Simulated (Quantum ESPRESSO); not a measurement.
# NaI (Fm-3m) in Quantum ESPRESSO: notebook

The runs below take NaI through single point, equation of state, with LDA.

Program: Quantum ESPRESSO 7.5. These are calculated values, not measurements. Logs are shortened: lines on timing, memory, paths and dates and some standing lists are left out, and cuts for length are marked.

## Step 1: The structure

Symmetry: Fm-3m, No. 225, cubic system. Conventional cell: a = 6.473 Å, b = 6.473 Å, c = 6.473 Å, α = 90.00°, β = 90.00°, γ = 90.00°. Around I (site symmetry m-3m) lie 6 Na at 3.24 Å. Na (site symmetry m-3m) is surrounded by 6 I at 3.24 Å.

## Step 2: Single point, LDA, 31.87 Å³/atom

pw.in reads:

```
&CONTROL
  calculation = 'scf'
  prefix = 'pwscf'
  outdir = './tmp'
  pseudo_dir = './pseudo'
  tstress = .true.
  disk_io = 'nowf'
/
&SYSTEM
  ibrav = 0
  nat = 2
  ntyp = 2
  ecutwfc = 45
  ecutrho = 360
  nbnd = 14
  occupations = 'smearing'
  smearing = 'fd'
  degauss = 0.00367493
/
&ELECTRONS
  conv_thr = 4d-10
  electron_maxstep = 120
  mixing_beta = 0.5
/
ATOMIC_SPECIES
I    126.9045 i_lda_v1.uspp.F.UPF
Na    22.9898 na_lda_v1.5.uspp.F.UPF
CELL_PARAMETERS angstrom
   0.0000000000    3.1703324822    3.1703324822
   3.1703324822    0.0000000000    3.1703324822
   3.1703324822    3.1703324822    0.0000000000
ATOMIC_POSITIONS crystal
I      0.5000000000    0.5000000000    0.5000000000
Na     0.0000000000    0.0000000000    0.0000000000
K_POINTS automatic
7 7 7 0 0 0
```

Potentials or basis: GBRV 1.5 LDA.

Launch:

```bash
> OMP_NUM_THREADS=1 mpirun -n 2 pw.x -nk 2 -in pw.in > pw.out
```

pw.out:

```text
This program is part of the open-source Quantum ESPRESSO suite
     for quantum simulation of materials; please cite
[... 13 lines left out ...]
     --------------------
     sticks:   dense  smooth     PW     G-vecs:    dense   smooth      PW
     Sum        1789     889    265                49757    17477    2891

     Using Slab Decomposition

     bravais-lattice index     =            0
     lattice parameter (alat)  =       8.4726  a.u.
     unit-cell volume          =     430.0719 (a.u.)^3
     number of atoms/cell      =            2
     number of atomic types    =            2
     number of electrons       =        16.00
     number of Kohn-Sham states=           14
     kinetic-energy cutoff     =      45.0000  Ry
     charge density cutoff     =     360.0000  Ry
     scf convergence threshold =      4.0E-10
     mixing beta               =       0.5000
     number of iterations used =            8  plain     mixing
     Exchange-correlation=  SLA  PZ   NOGX NOGC
                           (   1   1   0   0   0   0   0)

     celldm(1)=   8.472638  celldm(2)=   0.000000  celldm(3)=   0.000000
     celldm(4)=   0.000000  celldm(5)=   0.000000  celldm(6)=   0.000000

     crystal axes: (cart. coord. in units of alat)
               a(1) = (   0.000000   0.707107   0.707107 )
               a(2) = (   0.707107   0.000000   0.707107 )
               a(3) = (   0.707107   0.707107   0.000000 )

     reciprocal axes: (cart. coord. in units 2 pi/alat)
               b(1) = ( -0.707107  0.707107  0.707107 )
               b(2) = (  0.707107 -0.707107  0.707107 )
               b(3) = (  0.707107  0.707107 -0.707107 )

     PseudoPot. # 1 for I  read from file:
     i_lda_v1.uspp.F.UPF
     Pseudo is Ultrasoft + core correction, Zval =  7.0
     Generated by new atomic code, or converted to UPF format
     Using radial grid of  893 points,  6 beta functions with:
                l(1) =   0
                l(2) =   0
                l(3) =   1
                l(4) =   1
                l(5) =   2
                l(6) =   2
     Q(r) pseudized with  8 coefficients,  rinner =    1.500   1.500   1.500
                                                       1.500   1.500

     PseudoPot. # 2 for Na read from file:
     na_lda_v1.5.uspp.F.UPF
     Pseudo is Ultrasoft, Zval =  9.0
     Generated by new atomic code, or converted to UPF format
     Using radial grid of  819 points,  5 beta functions with:
                l(1) =   0
                l(2) =   0
                l(3) =   1
                l(4) =   1
                l(5) =   2
     Q(r) pseudized with  8 coefficients,  rinner =    1.250   1.250   1.250
                                                       1.250   1.250

     atomic species   valence    mass     pseudopotential
     I                 7.00   126.90450     I ( 1.00)
     Na                9.00    22.98980     Na( 1.00)

     48 Sym. Ops., with inversion, found

   Cartesian axes

     site n.     atom                  positions (alat units)
         1        I      tau(   1) = (   0.7071068   0.7071068   0.7071068  )
         2        Na     tau(   2) = (   0.0000000   0.0000000   0.0000000  )

     number of k points=    20  Fermi-Dirac smearing, width (Ry)=  0.0037
                       cart. coord. in units 2pi/alat
        k(    1) = (   0.0000000   0.0000000   0.0000000), wk =   0.0058309
        k(    2) = (   0.1010153   0.1010153  -0.1010153), wk =   0.0466472
        k(    3) = (   0.2020305   0.2020305  -0.2020305), wk =   0.0466472
        k(    4) = (   0.3030458   0.3030458  -0.3030458), wk =   0.0466472
        k(    5) = (   0.2020305  -0.0000000   0.0000000), wk =   0.0349854
        k(    6) = (   0.3030458   0.1010153  -0.1010153), wk =   0.1399417
[... 12 lines left out ...]
        k(   19) = (  -0.1010153  -0.5050763   0.7071068), wk =   0.1399417
        k(   20) = (  -0.0000000  -0.4040610   0.6060915), wk =   0.1399417

     Dense  grid:    49757 G-vectors     FFT dimensions: (  54,  54,  54)

     Smooth grid:    17477 G-vectors     FFT dimensions: (  40,  40,  40)

     Check: negative core charge=   -0.000001

     Initial potential from superposition of free atoms

     starting charge      15.9944, renormalised to      16.0000
     Starting wfcs are    9 randomized atomic wfcs +    5 random wfcs

     Self-consistent Calculation

     iteration #  1     ecut=    45.00 Ry     beta= 0.50
     Davidson diagonalization with overlap
     ethr =  1.00E-02,  avg # of iterations =  7.5

     Threshold (ethr) on eigenvalues was too large:
     Diagonalizing with lowered threshold

     Davidson diagonalization with overlap
     ethr =  9.58E-05,  avg # of iterations =  4.7

     total energy              =    -160.00800850 Ry
     estimated scf accuracy    <       0.01474706 Ry
[... 36 lines left out ...]
     iteration #  7     ecut=    45.00 Ry     beta= 0.50
     Davidson diagonalization with overlap
     ethr =  4.40E-10,  avg # of iterations =  2.0

     End of self-consistent calculation

          k = 0.0000 0.0000 0.0000 (  2133 PWs)   bands (ev):

   -47.8627 -20.3641 -20.3641 -20.3641  -9.3205   1.9752   1.9752   1.9752
     5.4711   9.8019   9.8019   9.8019  11.8105  11.8105

          k = 0.1010 0.1010-0.1010 (  2181 PWs)   bands (ev):
[... 11 lines left out ...]
   -47.8626 -20.3715 -20.3645 -20.3645  -8.9644  -0.4107   1.6619   1.6619
     6.8706   9.3797   9.3797  10.7671  12.0641  13.5629

          k = 0.2020-0.0000 0.0000 (  2177 PWs)   bands (ev):

   -47.8627 -20.3654 -20.3646 -20.3646  -9.2338   1.3015   1.7867   1.7867
     6.4283   8.9096  10.2395  10.3163  10.3163  12.0586

          k = 0.3030 0.1010-0.1010 (  2178 PWs)   bands (ev):
[... 21 lines left out ...]
   -47.8626 -20.3671 -20.3651 -20.3641  -9.1595   0.7492   1.5620   1.8784
     6.9781   8.9971   9.7935  10.3366  10.3705  12.1778

          k = 0.4041-0.0000 0.0000 (  2185 PWs)   bands (ev):

   -47.8626 -20.3679 -20.3656 -20.3656  -9.0371   0.3728   1.4167   1.4167
     7.1475   7.8712   9.7242  11.5687  11.5687  12.7611

          k = 0.5051 0.1010-0.1010 (  2185 PWs)   bands (ev):
[... 6 lines left out ...]
   -47.8625 -20.3697 -20.3673 -20.3655  -8.8720  -0.0242   0.6166   1.3548
     7.2519   8.7944  10.1631  10.7627  12.3359  13.6806

          k = 0.0000-0.4041 0.4041 (  2181 PWs)   bands (ev):

   -47.8625 -20.3695 -20.3674 -20.3648  -8.9093   0.0412   0.6130   1.5347
     7.8124   9.0623   9.6074  10.2757  12.0586  12.8019

          k = 0.6061-0.0000 0.0000 (  2192 PWs)   bands (ev):

   -47.8625 -20.3697 -20.3664 -20.3664  -8.8778  -0.1278   1.1594   1.1594
     6.4092   7.3187  11.5277  13.0236  13.0236  13.6474

          k =-0.0000-0.6061 0.6061 (  2197 PWs)   bands (ev):

   -47.8625 -20.3696 -20.3672 -20.3663  -8.8515  -0.0920   0.8289   1.1792
     6.6023   7.7042  11.4653  12.1153  12.7027  14.7055

          k = 0.4041 0.2020 0.0000 (  2189 PWs)   bands (ev):

   -47.8626 -20.3689 -20.3661 -20.3649  -8.9948   0.1728   1.1323   1.5361
     7.8128   8.5099   8.8689  10.8507  11.5889  14.0568

          k =-0.2020-0.4041 0.6061 (  2198 PWs)   bands (ev):
[... 11 lines left out ...]
   -47.8625 -20.3684 -20.3684 -20.3662  -8.8514   0.2727   0.3400   1.1015
     7.5923   8.9267   9.8924  10.2434  13.0325  13.7073

     the Fermi energy is     3.2864 ev

!    total energy              =    -160.01010097 Ry
     estimated scf accuracy    <          3.5E-10 Ry
     smearing contrib. (-TS)   =      -0.00000000 Ry
     internal energy E=F+TS    =    -160.01010097 Ry

     The total energy is F=E-TS. E is the sum of the following terms:
     one-electron contribution =     -83.46787472 Ry
     hartree contribution      =      46.12648585 Ry
     xc contribution           =     -61.46598678 Ry
     ewald contribution        =     -61.20272531 Ry

     convergence has been achieved in   7 iterations

     Computing stress (Cartesian axis) and pressure

          total   stress  (Ry/bohr**3)                   (kbar)     P=       -7.20
  -0.00004892  -0.00000000  -0.00000000           -7.20       -0.00       -0.00
  -0.00000000  -0.00004892  -0.00000000           -0.00       -7.20       -0.00
  -0.00000000  -0.00000000  -0.00004892           -0.00       -0.00       -7.20

=------------------------------------------------------------------------------=
   JOB DONE.
=------------------------------------------------------------------------------=
```

It took 6.6 s on 2 MPI ranks of Intel Xeon 6975P-C (Granite Rapids), shared host; peak memory 0.3 GiB.

What came out:

```yaml
Free_energy: -2177.0483 eV
Pressure: -0.7 GPa
Band_gap_on_the_k_mesh: 3.50 eV, direct
```

Caveat: spin-orbit coupling is left out, which moves the levels of the heavy elements.

## Step 3: Single point, LDA, 32.54 Å³/atom

Changes to pw.in since step 2:

```diff
@@ -28,5 +28,5 @@
 CELL_PARAMETERS angstrom
-   0.0000000000    3.1703324822    3.1703324822
-   3.1703324822    0.0000000000    3.1703324822
-   3.1703324822    3.1703324822    0.0000000000
+   0.0000000000    3.1926595029    3.1926595029
+   3.1926595029    0.0000000000    3.1926595029
+   3.1926595029    3.1926595029    0.0000000000
 ATOMIC_POSITIONS crystal
```

Potentials or basis: GBRV 1.5 LDA.

Launch:

```bash
> OMP_NUM_THREADS=1 mpirun -n 2 pw.x -nk 2 -in pw.in > pw.out
```

Run time: 6.9 s. Hardware: 2 MPI ranks of Intel Xeon 6975P-C (Granite Rapids), shared host; peak memory 0.3 GiB.

The run converged. Its results:

| Quantity | Value |
| --- | --- |
| Free energy | -2177.0411 eV |
| Pressure | -1.1 GPa |
| Band gap on the k mesh | 3.44 eV, direct |

Caveat: spin-orbit coupling is left out, which moves the levels of the heavy elements.

## Step 4: Single point, LDA, 33.22 Å³/atom

Changes to pw.in since step 3:

```diff
@@ -28,5 +28,5 @@
 CELL_PARAMETERS angstrom
-   0.0000000000    3.1926595029    3.1926595029
-   3.1926595029    0.0000000000    3.1926595029
-   3.1926595029    3.1926595029    0.0000000000
+   0.0000000000    3.2146785402    3.2146785402
+   3.2146785402    0.0000000000    3.2146785402
+   3.2146785402    3.2146785402    0.0000000000
 ATOMIC_POSITIONS crystal
```

Launch:

```bash
> OMP_NUM_THREADS=1 mpirun -n 2 pw.x -nk 2 -in pw.in > pw.out
```

Run time: 6.9 s. Hardware: 2 MPI ranks of Intel Xeon 6975P-C (Granite Rapids), shared host; peak memory 0.3 GiB.

It converged, with:

```yaml
Free_energy: -2177.0311 eV
Pressure: -1.4 GPa
Band_gap_on_the_k_mesh: 3.38 eV, direct
```

Caveat: spin-orbit coupling is left out, which moves the levels of the heavy elements.

## Step 5: Single point, LDA, 33.90 Å³/atom

Changes to pw.in since step 4:

```diff
@@ -28,5 +28,5 @@
 CELL_PARAMETERS angstrom
-   0.0000000000    3.2146785402    3.2146785402
-   3.2146785402    0.0000000000    3.2146785402
-   3.2146785402    3.2146785402    0.0000000000
+   0.0000000000    3.2364000000    3.2364000000
+   3.2364000000    0.0000000000    3.2364000000
+   3.2364000000    3.2364000000    0.0000000000
 ATOMIC_POSITIONS crystal
```

Launch:

```bash
> OMP_NUM_THREADS=1 mpirun -n 2 pw.x -nk 2 -in pw.in > pw.out
```

Wall time 7.1 s (2 MPI ranks of Intel Xeon 6975P-C (Granite Rapids), shared host); peak memory 0.3 GiB.

The run converged. Its results:

* Free energy: -2177.0186 eV
* Pressure: -1.6 GPa
* Band gap on the k mesh: 3.33 eV, direct

Caveat: spin-orbit coupling is left out, which moves the levels of the heavy elements.

## Step 6: Single point, LDA, 34.58 Å³/atom

Changes to pw.in since step 5:

```diff
@@ -28,5 +28,5 @@
 CELL_PARAMETERS angstrom
-   0.0000000000    3.2364000000    3.2364000000
-   3.2364000000    0.0000000000    3.2364000000
-   3.2364000000    3.2364000000    0.0000000000
+   0.0000000000    3.2578337372    3.2578337372
+   3.2578337372    0.0000000000    3.2578337372
+   3.2578337372    3.2578337372    0.0000000000
 ATOMIC_POSITIONS crystal
```

Potentials or basis: GBRV 1.5 LDA.

Launch:

```bash
> OMP_NUM_THREADS=1 mpirun -n 2 pw.x -nk 2 -in pw.in > pw.out
```

Wall time 7.1 s (2 MPI ranks of Intel Xeon 6975P-C (Granite Rapids), shared host); peak memory 0.32 GiB.

The run converged. Its results:

* Free energy: -2177.0040 eV
* Pressure: -1.9 GPa
* Band gap on the k mesh: 3.28 eV, direct

Caveat: spin-orbit coupling is left out, which moves the levels of the heavy elements.

## Step 7: Single point, LDA, 35.25 Å³/atom

Changes to pw.in since step 6:

```diff
@@ -28,5 +28,5 @@
 CELL_PARAMETERS angstrom
-   0.0000000000    3.2578337372    3.2578337372
-   3.2578337372    0.0000000000    3.2578337372
-   3.2578337372    3.2578337372    0.0000000000
+   0.0000000000    3.2789890945    3.2789890945
+   3.2789890945    0.0000000000    3.2789890945
+   3.2789890945    3.2789890945    0.0000000000
 ATOMIC_POSITIONS crystal
```

Launch:

```bash
> OMP_NUM_THREADS=1 mpirun -n 2 pw.x -nk 2 -in pw.in > pw.out
```

Run time: 7.3 s. Hardware: 2 MPI ranks of Intel Xeon 6975P-C (Granite Rapids), shared host; peak memory 0.32 GiB.

The run converged. Its results:

```
Free energy            : -2176.9875 eV
Pressure               : -2.1 GPa
Band gap on the k mesh : 3.23 eV, direct
```

Caveat: spin-orbit coupling is left out, which moves the levels of the heavy elements.

## Step 8: Single point, LDA, 35.93 Å³/atom

Changes to pw.in since step 7:

```diff
@@ -28,5 +28,5 @@
 CELL_PARAMETERS angstrom
-   0.0000000000    3.2789890945    3.2789890945
-   3.2789890945    0.0000000000    3.2789890945
-   3.2789890945    3.2789890945    0.0000000000
+   0.0000000000    3.2998749385    3.2998749385
+   3.2998749385    0.0000000000    3.2998749385
+   3.2998749385    3.2998749385    0.0000000000
 ATOMIC_POSITIONS crystal
```

Launch:

```bash
> OMP_NUM_THREADS=1 mpirun -n 2 pw.x -nk 2 -in pw.in > pw.out
```

It took 7.4 s on 2 MPI ranks of Intel Xeon 6975P-C (Granite Rapids), shared host; peak memory 0.32 GiB.

Results (log left out):

| Item | Value |
| --- | --- |
| Free energy | -2176.9694 eV |
| Pressure | -2.3 GPa |
| Band gap on the k mesh | 3.19 eV, direct |

Caveat: spin-orbit coupling is left out, which moves the levels of the heavy elements.

## Step 9: Equation of state, LDA

Potentials or basis: GBRV 1.5 LDA.

No new run: the results of the series are fitted here.

What came out:

| Quantity | Value |
| --- | --- |
| Equilibrium volume | 30.78 Å³/atom (rough: see the caveat) |
| Bulk modulus | 21 GPa (rough) |

Energy against volume, from the lowest point:
```csv
volume (Å³/atom),energy (meV/atom)
31.865,0.00
32.543,3.62
33.221,8.62
33.899,14.89
34.577,22.19
35.255,30.41
35.933,39.47
```

Caveat: the minimum lies near or beyond the end of the volumes run. Spin-orbit coupling is left out, which matters for the levels of I.
